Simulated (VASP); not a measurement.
TiRh, 2 atoms in the cell. The structure is tetragonal, space group P4/mmm (No. 123). Conventional cell: a = 3.009 Å, b = 3.009 Å, c = 3.230 Å, α = 90.00°, β = 90.00°, γ = 90.00°. Ti (site symmetry 4/mmm) is surrounded by 8 Rh at 2.67 Å and 4 Ti at 3.01 Å. Around Rh (site symmetry 4/mmm) lie 8 Ti at 2.67 Å and 4 Rh at 3.01 Å. The cell comes from a database or a generator and needn't be the stable form of this composition. The cell isn't the ideal one: biaxial strain in the a-b plane, c and atoms relaxed: -2.0 %.

- Program: VASP 6.6.1
- Task: single point
- Functional: PBEsol
- Potentials or basis: VASP PAW PBE potentials, release 64 (Ti_sv, Rh_pv)
- Cutoff: 520 eV
- k mesh: 14 × 14 × 14
- Occupations: gaussian, width 0.1 eV
- Spin: no spin polarisation
- Dipole correction: no
- Further INCAR settings: ALGO = Fast; EDIFF = 1e-06; NBANDS = 20

Potentials or basis: VASP PAW PBE potentials, release 64 (Ti_sv, Rh_pv).

Run with:

```console
$ cat potpaw_PBE.64/Ti_sv/POTCAR potpaw_PBE.64/Rh_pv/POTCAR > POTCAR
$ mpirun -np 1 vasp_std > vasp.out
```

Hardware: 1 thread of AMD EPYC 9R14 (Zen 4), on a shared host.

Problem. Estimate the wall time of this run.

Solution. Run time: 3.4 min on 1 thread of AMD EPYC 9R14 (Zen 4), with other jobs on the host, peak memory 0.25 GiB. Counts: scf iterations 31, k points 288.
